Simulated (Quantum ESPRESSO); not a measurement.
# AgAu (P-6m2) in Quantum ESPRESSO: settings compared

The runs below take AgAu through phonons, with PBEsol, PBE, LDA.

All numbers are computed with Quantum ESPRESSO 7.5; they aren't measurements. Logs are shortened: lines on timing, memory, paths and dates and some standing lists are left out, and cuts for length are marked.

### 1 Starting point

It takes space group P-6m2 (No. 187, hexagonal). Conventional cell: a = 2.935 Å, b = 2.935 Å, c = 4.697 Å, α = 90.00°, β = 90.00°, γ = 120.00°. Au (site symmetry -6m2) has 6 Ag at 2.90 Å and 6 Au at 2.94 Å as nearest neighbours. Ag (site symmetry -6m2) is surrounded by 6 Au at 2.90 Å and 6 Ag at 2.94 Å.

The cell comes from a database or a generator and needn't be the stable form of this composition.

### 2 Phonons, PBEsol

Contents of pw.in:

```
&CONTROL
  calculation = 'scf'
  prefix = 'pwscf'
  outdir = './tmp'
  pseudo_dir = './pseudo'
  tprnfor = .true.
  tstress = .true.
  disk_io = 'low'
/
&SYSTEM
  ibrav = 0
  celldm(1) = 8
  nat = 2
  ntyp = 2
  ecutwfc = 82
  nbnd = 27
  occupations = 'smearing'
  smearing = 'mp'
  degauss = 0.01999163
/
&ELECTRONS
  conv_thr = 4d-10
  electron_maxstep = 120
  mixing_beta = 0.5
/
ATOMIC_SPECIES
Au   196.9666 Au.upf
Ag   107.8682 Ag.upf
CELL_PARAMETERS alat
  0.6933326244084   0.0000000000000   0.0000000000000
 -0.3466663122160   0.6004436660175   0.0000000000000
  0.0000000000000   0.0000000000000   1.1094830222340
ATOMIC_POSITIONS crystal
Au     0.6666666667    0.3333333333    0.0000000000
Ag     0.0000000000    0.0000000000    0.5000000000
K_POINTS automatic
10 10 6 0 0 0
```

Contents of relax.in:

```
&CONTROL
  calculation = 'vc-relax'
  prefix = 'pwscf'
  outdir = './tmp'
  pseudo_dir = './pseudo'
  tprnfor = .true.
  tstress = .true.
  disk_io = 'low'
  nstep = 40
  forc_conv_thr = 0.0001
  etot_conv_thr = 1d-06
/
&SYSTEM
  ibrav = 0
  celldm(1) = 8
  nat = 2
  ntyp = 2
  ecutwfc = 82
  nbnd = 27
  occupations = 'smearing'
  smearing = 'mp'
  degauss = 0.01999163
/
&ELECTRONS
  conv_thr = 4d-10
  electron_maxstep = 120
  mixing_beta = 0.5
/
&IONS
  ion_dynamics = 'bfgs'
/
&CELL
  cell_dynamics = 'bfgs'
  press = 0
  press_conv_thr = 0.2
/
ATOMIC_SPECIES
Au   196.9666 Au.upf
Ag   107.8682 Ag.upf
CELL_PARAMETERS alat
  0.6933326244084   0.0000000000000   0.0000000000000
 -0.3466663122160   0.6004436660175   0.0000000000000
  0.0000000000000   0.0000000000000   1.1094830222340
ATOMIC_POSITIONS crystal
Au     0.6666666667    0.3333333333    0.0000000000
Ag     0.0000000000    0.0000000000    0.5000000000
K_POINTS automatic
10 10 6 0 0 0
```

Contents of scf2.in:

```
&CONTROL
  calculation = 'scf'
  prefix = 'pwscf'
  outdir = './tmp'
  pseudo_dir = './pseudo'
  tprnfor = .true.
  tstress = .true.
  disk_io = 'low'
/
&SYSTEM
  ibrav = 0
  celldm(1) = 8
  nat = 2
  ntyp = 2
  ecutwfc = 82
  nbnd = 27
  occupations = 'smearing'
  smearing = 'mp'
  degauss = 0.01999163
/
&ELECTRONS
  conv_thr = 1d-13
  electron_maxstep = 120
  mixing_beta = 0.5
  startingpot = 'file'
  startingwfc = 'file'
/
ATOMIC_SPECIES
Au   196.9666 Au.upf
Ag   107.8682 Ag.upf
CELL_PARAMETERS alat
  0.6794507016729   0.0000000000136   0.0000000000000
 -0.3397253508482   0.5884215682610   0.0000000000000
  0.0000000000000   0.0000000000000   1.1097277437513
ATOMIC_POSITIONS crystal
Au     0.6666666667    0.3333333333    0.0000000000
Ag     0.0000000000    0.0000000000    0.5000000000
K_POINTS automatic
10 10 6 0 0 0
```

Contents of ph.in:

```
phonons of AgAu
&INPUTPH
  prefix = 'pwscf'
  outdir = './tmp'
  tr2_ph = 1d-18
  fildyn = 'dyn'
  niter_ph = 90
  alpha_mix(1) = 0.4
/
0.0000000000 0.0000000000 0.0000000000
```

Contents of dynmat.in:

```
&INPUT
  fildyn = 'dyn'
  asr = 'crystal'
  filout = 'dynmat.disp'
  fileig = 'dynmat.eig'
/
```

Potentials or basis: PseudoDojo 0.4.1 SR PBEsol standard.

Command:

```console
$ OMP_NUM_THREADS=1 pw.x -in pw.in > pw.out
$ OMP_NUM_THREADS=1 pw.x -in relax.in > relax.out
$ OMP_NUM_THREADS=1 pw.x -in scf2.in > scf2.out
$ OMP_NUM_THREADS=1 ph.x -in ph.in > ph.out
$ OMP_NUM_THREADS=1 dynmat.x -in dynmat.in > dynmat.out
```

pw.out:

```text
This program is part of the open-source Quantum ESPRESSO suite
     for quantum simulation of materials; please cite
[... 9 lines left out ...]
     --------------------
     sticks:   dense  smooth     PW     G-vecs:    dense   smooth      PW
     Sum         685     685    199                23655    23655    3825

     Using Slab Decomposition

     bravais-lattice index     =            0
     lattice parameter (alat)  =       8.0000  a.u.
     unit-cell volume          =     236.4855 (a.u.)^3
     number of atoms/cell      =            2
     number of atomic types    =            2
     number of electrons       =        38.00
     number of Kohn-Sham states=           27
     kinetic-energy cutoff     =      82.0000  Ry
     charge density cutoff     =     328.0000  Ry
     scf convergence threshold =      4.0E-10
     mixing beta               =       0.5000
     number of iterations used =            8  plain     mixing
     Exchange-correlation= PBESOL
                           (   1   4  10   8   0   0   0)

     celldm(1)=   8.000000  celldm(2)=   0.000000  celldm(3)=   0.000000
     celldm(4)=   0.000000  celldm(5)=   0.000000  celldm(6)=   0.000000

     crystal axes: (cart. coord. in units of alat)
               a(1) = (   0.693333   0.000000   0.000000 )
               a(2) = (  -0.346666   0.600444   0.000000 )
               a(3) = (   0.000000   0.000000   1.109483 )

     reciprocal axes: (cart. coord. in units 2 pi/alat)
               b(1) = (  1.442309  0.832718 -0.000000 )
               b(2) = (  0.000000  1.665435  0.000000 )
               b(3) = (  0.000000 -0.000000  0.901321 )

     PseudoPot. # 1 for Au read from file:
     Au.upf
     Pseudo is Norm-conserving + core correction, Zval = 19.0
     Generated using ONCVPSP code by D. R. Hamann
     Using radial grid of 1340 points,  7 beta functions with:
                l(1) =   0
                l(2) =   0
                l(3) =   1
                l(4) =   1
                l(5) =   2
                l(6) =   2
                l(7) =   3

     PseudoPot. # 2 for Ag read from file:
     Ag.upf
     Pseudo is Norm-conserving + core correction, Zval = 19.0
     Generated using ONCVPSP code by D. R. Hamann
     Using radial grid of 1538 points,  6 beta functions with:
                l(1) =   0
                l(2) =   0
                l(3) =   1
                l(4) =   1
                l(5) =   2
                l(6) =   2

     atomic species   valence    mass     pseudopotential
     Au               19.00   196.96660     Au( 1.00)
     Ag               19.00   107.86820     Ag( 1.00)

     12 Sym. Ops. (no inversion) found

   Cartesian axes

     site n.     atom                  positions (alat units)
         1        Au     tau(   1) = (   0.3466663   0.2001479   0.0000000  )
         2        Ag     tau(   2) = (   0.0000000   0.0000000   0.5547415  )

     number of k points=    56  Methfessel-Paxton smearing, width (Ry)=  0.0200
                       cart. coord. in units 2pi/alat
        k(    1) = (   0.0000000   0.0000000   0.0000000), wk =   0.0033333
        k(    2) = (   0.0000000   0.0000000   0.1502201), wk =   0.0066667
        k(    3) = (   0.0000000   0.0000000   0.3004402), wk =   0.0066667
        k(    4) = (   0.0000000   0.0000000  -0.4506603), wk =   0.0033333
        k(    5) = (   0.0000000   0.1665435   0.0000000), wk =   0.0200000
        k(    6) = (   0.0000000   0.1665435   0.1502201), wk =   0.0400000
[... 48 lines left out ...]
        k(   55) = (   0.4326928   0.7494458   0.3004402), wk =   0.0400000
        k(   56) = (   0.4326928   0.7494458  -0.4506603), wk =   0.0200000

     Dense  grid:    23655 G-vectors     FFT dimensions: (  32,  32,  54)

     Initial potential from superposition of free atoms

     starting charge      37.9995, renormalised to      38.0000
     Starting wfcs are   20 randomized atomic wfcs +    7 random wfcs

     Self-consistent Calculation

     iteration #  1     ecut=    82.00 Ry     beta= 0.50
     Davidson diagonalization with overlap
     ethr =  1.00E-02,  avg # of iterations =  3.9

     Threshold (ethr) on eigenvalues was too large:
     Diagonalizing with lowered threshold

     Davidson diagonalization with overlap
     ethr =  3.83E-04,  avg # of iterations =  1.3

     total energy              =    -604.60049591 Ry
     estimated scf accuracy    <       0.14595029 Ry

     iteration #  2     ecut=    82.00 Ry     beta= 0.50
     Davidson diagonalization with overlap
     ethr =  3.84E-04,  avg # of iterations =  2.1

     total energy              =    -604.63848432 Ry
     estimated scf accuracy    <       0.02000137 Ry

     iteration #  3     ecut=    82.00 Ry     beta= 0.50
     Davidson diagonalization with overlap
     ethr =  5.26E-05,  avg # of iterations =  2.6

     total energy              =    -604.64205028 Ry
     estimated scf accuracy    <       0.00195070 Ry

     iteration #  4     ecut=    82.00 Ry     beta= 0.50
     Davidson diagonalization with overlap
     ethr =  5.13E-06,  avg # of iterations =  2.6

     total energy              =    -604.64237975 Ry
     estimated scf accuracy    <       0.00063823 Ry

     iteration #  5     ecut=    82.00 Ry     beta= 0.50
     Davidson diagonalization with overlap
     ethr =  1.68E-06,  avg # of iterations =  1.3
[... 8 lines left out ...]
     total energy              =    -604.64247649 Ry
     estimated scf accuracy    <       0.00000080 Ry

     iteration #  7     ecut=    82.00 Ry     beta= 0.50
     Davidson diagonalization with overlap
     ethr =  2.10E-09,  avg # of iterations =  2.0

     total energy              =    -604.64247661 Ry
     estimated scf accuracy    <       0.00000009 Ry

     iteration #  8     ecut=    82.00 Ry     beta= 0.50
     Davidson diagonalization with overlap
     ethr =  2.42E-10,  avg # of iterations =  2.0

     total energy              =    -604.64247663 Ry
     estimated scf accuracy    <          2.2E-09 Ry

     iteration #  9     ecut=    82.00 Ry     beta= 0.50
     Davidson diagonalization with overlap
     ethr =  5.69E-12,  avg # of iterations =  2.0

     End of self-consistent calculation

          k = 0.0000 0.0000 0.0000 (  2923 PWs)   bands (ev):

   -87.3660 -73.5860 -38.6878 -38.5914 -38.5914 -37.0828 -37.0363 -37.0363
     9.3826  11.6940  13.6614  13.6614  13.6848  14.0437  14.0437  14.2521
    14.2521  15.6883  15.6883  17.6778  21.6660  32.8799  35.3011  35.5158
    35.6682  35.6682  38.5535

          k = 0.0000 0.0000 0.1502 (  2923 PWs)   bands (ev):

   -87.3660 -73.5860 -38.6866 -38.5914 -38.5914 -37.0842 -37.0363 -37.0363
     9.5882  11.7452  13.5950  13.5950  13.6251  13.9327  13.9327  14.4605
    14.4605  15.6711  15.6711  16.4469  23.3030  32.6595  34.5811  35.6456
    35.6456  35.6492  38.0010

          k = 0.0000 0.0000 0.3004 (  2918 PWs)   bands (ev):

   -87.3660 -73.5860 -38.6843 -38.5913 -38.5913 -37.0870 -37.0364 -37.0364
    10.1119  11.8515  13.5204  13.5348  13.5348  13.7583  13.7583  14.7141
    14.8016  14.8016  15.5913  15.5913  26.2930  32.0900  33.3382  34.4945
    35.7689  35.7689  37.1269

          k = 0.0000 0.0000-0.4507 (  2942 PWs)   bands (ev):

   -87.3660 -73.5861 -38.6831 -38.5913 -38.5913 -37.0884 -37.0364 -37.0364
    10.4836  11.8961  13.5505  13.5505  13.6466  13.6466  13.6773  13.6979
    15.0003  15.0003  15.5018  15.5018  29.2345  29.9403  32.8664  33.8339
    36.1412  36.1412  36.4325

          k = 0.0000 0.1665 0.0000 (  2926 PWs)   bands (ev):
[... 90 lines left out ...]
          k = 0.0000 0.6662 0.1502 (  2972 PWs)   bands (ev):

   -87.3606 -73.5778 -38.7149 -38.6698 -38.6230 -37.1301 -37.0760 -37.0602
    11.6661  12.0792  12.7248  13.2564  13.6684  14.1453  15.0121  15.1180
    15.6926  16.0714  16.3673  21.0813  22.5400  25.7338  28.1737  29.0625
    31.5433  33.8606  35.2635

          k = 0.0000 0.6662 0.3004 (  2968 PWs)   bands (ev):

   -87.3606 -73.5778 -38.7154 -38.6700 -38.6229 -37.1294 -37.0758 -37.0604
    11.6201  12.1472  12.6800  12.9561  13.9768  14.4986  14.9784  15.3886
    15.6690  16.0829  16.3866  19.2122  22.9854  25.3234  29.6705  30.1830
    32.6233  33.6631  34.2078

          k = 0.0000 0.6662-0.4507 (  2960 PWs)   bands (ev):

   -87.3606 -73.5778 -38.7157 -38.6701 -38.6228 -37.1290 -37.0757 -37.0604
    11.6976  12.0111  12.7307  12.8029  14.2900  14.6833  15.0363  15.3116
    15.3711  16.0820  17.1786  17.9097  23.5594  24.5181  31.5213  31.7048
    31.9232  32.1302  34.2682

          k = 0.0000-0.8327 0.0000 (  2982 PWs)   bands (ev):

   -87.3600 -73.5769 -38.7275 -38.6677 -38.6264 -37.1403 -37.0754 -37.0626
    11.7337  12.1065  12.2496  13.4967  13.9869  14.1757  14.5140  15.3078
    15.9021  16.3122  18.2059  19.4726  24.5113  25.3263  26.6410  28.1216
    29.3245  33.3208  35.3416

          k = 0.0000-0.8327 0.1502 (  2974 PWs)   bands (ev):

   -87.3600 -73.5769 -38.7278 -38.6680 -38.6264 -37.1399 -37.0751 -37.0627
    11.6474  11.9734  12.6572  13.2671  13.6163  14.2598  15.2707  15.2976
    15.7120  16.3167  18.1418  19.4287  23.3798  24.3916  28.5196  28.5461
    30.0284  33.5172  34.7038

          k = 0.0000-0.8327 0.3004 (  2972 PWs)   bands (ev):

   -87.3600 -73.5769 -38.7284 -38.6685 -38.6262 -37.1391 -37.0746 -37.0629
    11.5678  12.0412  12.6544  12.8735  13.9495  14.6738  15.1243  15.4034
    15.8693  16.3195  18.1659  19.2314  21.9836  23.4354  29.6929  30.9589
    31.3276  33.1886  33.9785

          k = 0.0000-0.8327-0.4507 (  2948 PWs)   bands (ev):

   -87.3600 -73.5769 -38.7287 -38.6687 -38.6262 -37.1387 -37.0744 -37.0630
    11.6362  11.9176  12.6606  12.7314  14.2886  14.7515  15.2748  15.3671
    15.6690  16.3198  18.6068  18.8099  21.4506  23.0339  30.9963  31.7318
    31.9952  32.2212  34.3949

          k = 0.1442 0.2498 0.0000 (  2938 PWs)   bands (ev):

   -87.3644 -73.5836 -38.6824 -38.6272 -38.6018 -37.0808 -37.0636 -37.0441
    10.2144  12.1570  13.2106  13.7657  13.8311  13.9407  14.0831  14.1605
    14.5968  14.6559  15.7615  19.8724  21.7902  30.7052  31.0112  35.0903
    35.3108  35.7984  36.5950

          k = 0.1442 0.2498 0.1502 (  2952 PWs)   bands (ev):

   -87.3644 -73.5836 -38.6816 -38.6273 -38.6017 -37.0818 -37.0635 -37.0441
    10.4021  12.2338  13.2346  13.5313  13.7076  13.9037  14.1342  14.2681
    14.6123  14.7294  15.7181  18.3603  23.7696  30.9056  31.1779  34.2713
    34.5379  36.0187  36.7214

          k = 0.1442 0.2498 0.3004 (  2959 PWs)   bands (ev):

   -87.3644 -73.5836 -38.6800 -38.6274 -38.6016 -37.0837 -37.0634 -37.0442
    10.8885  12.4112  13.1603  13.3069  13.4360  13.8665  14.0495  14.1340
    14.9202  14.9883  15.5756  16.7875  26.7731  31.4056  31.6801  33.1769
    33.3847  33.8871  35.9833

          k = 0.1442 0.2498-0.4507 (  2962 PWs)   bands (ev):

   -87.3644 -73.5836 -38.6792 -38.6275 -38.6016 -37.0846 -37.0633 -37.0443
    11.2585  12.4495  13.0658  13.0731  13.5920  13.7046  13.9473  14.0211
    15.1158  15.4009  15.4267  16.0071  29.8801  30.1017  32.1573  32.4529
    32.6699  32.6706  36.1536
[... 176 lines left out ...]
          k = 0.4327 0.7494 0.1502 (  2978 PWs)   bands (ev):

   -87.3593 -73.5759 -38.6990 -38.6737 -38.6660 -37.1180 -37.0987 -37.0741
    12.3557  12.6275  12.8111  13.1673  13.6338  13.7668  14.4236  15.3139
    15.3829  15.6938  19.5072  21.5023  22.6421  24.5710  26.9312  27.6138
    29.8497  31.6345  32.1589

          k = 0.4327 0.7494 0.3004 (  2980 PWs)   bands (ev):

   -87.3593 -73.5759 -38.6994 -38.6739 -38.6668 -37.1175 -37.0985 -37.0733
    12.4544  12.5491  12.9519  13.1460  13.6090  13.8687  14.3912  14.8242
    15.4235  15.8044  20.0628  22.0975  22.6235  23.6689  25.3716  26.1850
    32.1144  33.7407  34.3123

          k = 0.4327 0.7494-0.4507 (  2966 PWs)   bands (ev):

   -87.3593 -73.5759 -38.6996 -38.6739 -38.6671 -37.1173 -37.0983 -37.0729
    12.4423  12.5379  13.1180  13.1613  13.6869  13.7644  14.4133  14.4973
    15.4912  15.8468  20.9378  21.1790  22.8418  24.4157  24.8326  24.8405
    33.8404  34.2538  36.3604

     the Fermi energy is    18.0683 ev

!    total energy              =    -604.64247663 Ry
     estimated scf accuracy    <          2.4E-10 Ry
     smearing contrib. (-TS)   =      -0.00020871 Ry
     internal energy E=F+TS    =    -604.64226792 Ry

     The total energy is F=E-TS. E is the sum of the following terms:
     one-electron contribution =    -208.70651488 Ry
     hartree contribution      =     125.11708752 Ry
     xc contribution           =     -96.23152046 Ry
     ewald contribution        =    -424.82132010 Ry

     convergence has been achieved in   9 iterations

     Forces acting on atoms (cartesian axes, Ry/au):

     atom    1 type  1   force =     0.00000000    0.00000000    0.00000000
     atom    2 type  2   force =     0.00000000    0.00000000    0.00000000

     Total force =     0.000000     Total SCF correction =     0.000000

     Computing stress (Cartesian axis) and pressure

          total   stress  (Ry/bohr**3)                   (kbar)     P=      -50.76
  -0.00038560  -0.00000000  -0.00000000          -56.72       -0.00       -0.00
  -0.00000000  -0.00038560  -0.00000000           -0.00      -56.72       -0.00
   0.00000000   0.00000000  -0.00026396            0.00        0.00      -38.83

=------------------------------------------------------------------------------=
   JOB DONE.
=------------------------------------------------------------------------------=
```

Wall time 17 min (1 thread of Intel Xeon Platinum 8488C (Sapphire Rapids), shared host); peak memory 0.13 GiB.

What came out:

* Free energy: -8226.6051 eV
* Relaxed volume: 16.83 Å³/atom
* Relaxed cell: a = 2.876 Å, b = 2.876 Å, c = 4.698 Å, α = 90.00°, β = 90.00°, γ = 120.00°
* Space group after relaxing (to 0.05 Å): P-6m2 (No. 187)
* Pressure after relaxing: -0.1 GPa
* Band gap on the k mesh: none (metal or under the smearing width)
* Highest phonon frequency at Γ: 169 cm⁻¹

Step by step:
```csv
step,energy change (eV),largest force (eV/Å),pressure (GPa),volume (Å³)
1,0.0000,0.0000,-5.08,35.04
2,-0.0206,0.0000,-1.89,34.14
3,-0.0244,0.0000,0.34,33.60
4,-0.0249,0.0000,0.24,33.62
5,-0.0254,0.0000,0.15,33.63
6,-0.0257,0.0000,0.01,33.66
7,-0.0257,0.0000,0.00,33.66
```

Final structure:
```
CELL_PARAMETERS angstrom
2.87640 0.00000 0.00000
-1.43820 2.49103 0.00000
0.00000 0.00000 4.69794
ATOMIC_POSITIONS crystal
Au 0.66667 0.33333 0.00000
Ag 0.00000 0.00000 0.50000
```

Levels at points of the mesh, in eV from the Fermi level:
```tsv
k point	band 16	band 17	band 18	band 19	band 20	band 21	band 22	band 23
(0.00, 0.00, 0.00)	-3.90	-3.90	-2.46	-2.46	-0.73	3.50	14.92	16.94
(0.00, 0.00, -0.50)	-4.63	-3.20	-3.20	-2.66	-2.66	10.95	11.70	14.90
(0.00, -0.50, 0.00)	-2.79	-2.27	-1.75	0.14	1.58	6.41	7.27	8.73
(0.00, -0.50, -0.50)	-2.74	-2.51	-1.74	0.44	0.66	3.64	5.17	13.29
```

Phonon frequencies in cm⁻¹ (negative: imaginary):
| q point | frequencies |
| --- | --- |
| (0.000, 0.000, 0.000) | -16 -16 -15 59 59 169 |

Optical modes at Γ, degenerate ones joined:
| cm⁻¹ | components | symmetry | active in |
| --- | --- | --- | --- |
| 60 | 2 | E' | IR and Raman |
| 169 | 1 | A''2 | IR |

Caveat: the mesh is thin for the phonons of a metal.

(Part 1 of 2 ends here.)
